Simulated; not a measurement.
# LaZn, one cell by several methods

```
La Zn
1.0
     3.75000    0.00000    0.00000
     0.00000    3.75000    0.00000
     0.00000    0.00000    3.75000
La Zn
1 1
Direct
  0.50000 0.50000 0.50000
  0.00000 0.00000 0.00000
```

Atoms are numbered in the order listed.

The conventional cell has a = 3.750 Å, b = 3.750 Å, c = 3.750 Å, α = 90.00°, β = 90.00°, γ = 90.00°. Around La (atom 1) lie 8 Zn at 3.25 Å. Around Zn (atom 2) lie 8 La at 3.25 Å.

The cell is COD entry 9008827, as deposited and not checked against the literature; nothing was relaxed.

Spin–orbit coupling is left out, though it moves levels of the heavy atoms by tenths of an eV or more.

All numbers are computed: DFT, PBE, PAW with the program's default frozen-core files, scalar-relativistic; DFT, PBE, all-electron LAPW, scalar-relativistic.

For PAW: a Γ-centred 9×9×9 k mesh, Fermi–Dirac smearing of 0.05 eV, cutoff 420 eV, no spin polarisation. LAPW targets a basis error of 1 meV/atom. The runs share mesh, smearing and spin set-up. Plane-wave (PAW) pressures include the program's estimate of the Pulay term.

Stress and pressure are positive in compression.

Levels count from the Fermi level.

PAW results:

```
                      quantity     PAW
                pressure (GPa)    0.65
highest filled level at X (eV)  -2.547
  lowest empty level at X (eV)   0.102
highest filled level at Γ (eV)  -0.400
  lowest empty level at Γ (eV)   1.688
highest filled level at R (eV)  -1.609
  lowest empty level at R (eV)   1.855
```

**Question.** What does all-electron LAPW give for the same quantities?

**Answer.** 
```tsv
quantity	LAPW
pressure (GPa)	0.66
highest filled level at X (eV)	-2.547
lowest empty level at X (eV)	0.101
highest filled level at Γ (eV)	-0.401
lowest empty level at Γ (eV)	1.706
highest filled level at R (eV)	-1.609
lowest empty level at R (eV)	1.877
```

Timing: of two timed runs behind this (inputs of 2 atoms), the shorter took 20 s of wall time and the longer 27 s, on one thread of Intel Xeon Platinum 8259CL (Skylake/Cascade Lake). Launch command: `dft run input.yaml --threads 1 --pin off --max-ram 2048MiB --backend cpu --events-out ev --progress --plain --runs-dir out`. The hosts were shared with other jobs. The program was a development build.
